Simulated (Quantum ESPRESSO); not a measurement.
Runs of Quantum ESPRESSO 7.5 on TlBr. The structure is cubic, space group Pm-3m (No. 221). The conventional cell has a = 3.980 Å, b = 3.980 Å, c = 3.980 Å, α = 90.00°, β = 90.00°, γ = 90.00°. Tl (site symmetry m-3m) has 8 Br at 3.45 Å as nearest neighbours. Br (site symmetry m-3m) is surrounded by 8 Tl at 3.45 Å. 

```csv
level,ASE optimiser,rVV10 parameter b,dispersion computed by,gap on the mesh (eV),pressure (GPa),relaxed volume (Å³/atom)
PBEsol+rVV10,BFGS,6.3,-,1.88,0.0,27.73
PBEsol,BFGS,-,-,2.12,0.0,29.99
PBEsol+D3(BJ),FIRE,-,-,2.05,0.1,(b)
PBEsol+D4,BFGS,-,dftd4 4.3.1 through ASE,(a),-0.1,31.48
PBEsol+D3,BFGS,-,-,2.11,-0.1,29.84
```

Alike in all rows: task relaxation of cell and atoms; potentials or basis PseudoDojo 0.4.1 SR PBE standard; no spin polarisation; cell relaxed; k mesh 7 × 7 × 7; cutoff (eV) 844; smearing fermi-dirac 0.05 eV.

Task: Fill in the values left out.

Result: (a) 2.19; (b) 28.45.

Caveats: the potentials were made for another functional, which shifts forces and pressure; spin-orbit coupling is left out, which as a rule narrows the gap of such compounds by several tenths of an eV; an odd mesh through Γ misses points on the zone boundary, where band edges often lie; rVV10's parameter b was fitted to another functional (some runs).

A k mesh can miss the band edges, and the runs leave out spin-orbit coupling on Br, Tl.

Timing: 5 timed runs behind this (inputs of 2 atoms) needed 20 s to 2.6 min of wall time each (median 40 s), on one thread of AMD EPYC 7B13 (Zen 3). Of these: PBEsol+D4 cell relaxation, 20 s; PBEsol cell relaxation, 38 s; PBEsol+D3 cell relaxation, 40 s; PBEsol+D3(BJ) cell relaxation, 2.6 min. Each time covers all that its run computed. The hosts were shared, so the times are rough.
